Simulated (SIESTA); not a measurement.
# MnSe under changes of volume

One of the cells (25.135 Å³/atom); the others are scaled copies at fixed shape and fractional positions:

```
Se Mn
1.0
     0.00000    2.92927    2.92927
     2.92927    0.00000    2.92927
     2.92927    2.92927    0.00000
Se Mn
1 1
Direct
  0.75000 0.75000 0.75000
  0.00000 0.00000 0.00000
```

```yaml
Program: SIESTA 5.4.2
Functional: PBEsol
Potentials_or_basis: PseudoDojo 0.4 standard (PBEsol files)
Basis: DZP (energy shift 0.003 Ry; two zetas on semicore shells)
Grid_cutoff: 800 Ry
Energy_shift: 0.003 Ry
k_mesh: 8 × 8 × 8
Occupations: fermi-dirac, width 0.05 eV
Spin: collinear spin, ferromagnetic start
Starting_moments: "[0.0, 4.0] μB"
```

```tsv
volume (Å³/atom)	energy over the lowest point (meV/atom)	pressure (GPa)	moment (μB per cell)
23.164	?	?	?
23.656	9.17	2.7	4.86
24.149	2.70	1.4	4.88
25.135	0.00	-0.5	4.95
25.628	2.46	-1.4	4.97
26.121	7.68	-2.2	4.99
```

Question: What does the run at 23.164 Å³/atom give?

Answer: Energy over the lowest point 19.51 meV/atom; pressure 3.8 GPa; moment 4.81 μB per cell.

Worked out: A Birch-Murnaghan fit of order 3 (a polynomial in V^(-2/3)) to the other rows has its minimum at 24.87 Å³/atom with B0 = V·E''(V) = 47 GPa and B' = 5.6. It gives 19.43 meV/atom at 23.164 Å³/atom, against the run's 19.51, and -dE/dV = 4.0 GPa, against 3.8. A parabola through the other rows of the moment, of slope 0.0732 μB per Å³/atom there, extrapolates to 4.82 μB, against the run's 4.81.

Energies are extrapolated to zero smearing.

Caveats: short orbitals over semicore shells can move pressures by several GPa; the basis of atomic orbitals isn't converged, which shifts pressures, moduli and gaps; a cell with one magnetic atom can't hold antiferromagnetic order, which such compounds often take.

Cost: 6 timed runs behind this (PBEsol single point; inputs of 2 atoms) took 32 to 38 s of wall time each (median 36 s), on one thread of AMD EPYC 9R45 (Zen 5). Launch command of the longest: `siesta < MnSe.fdf > MnSe.out 2>&1`. The hosts were shared with other jobs, which can slow a run.
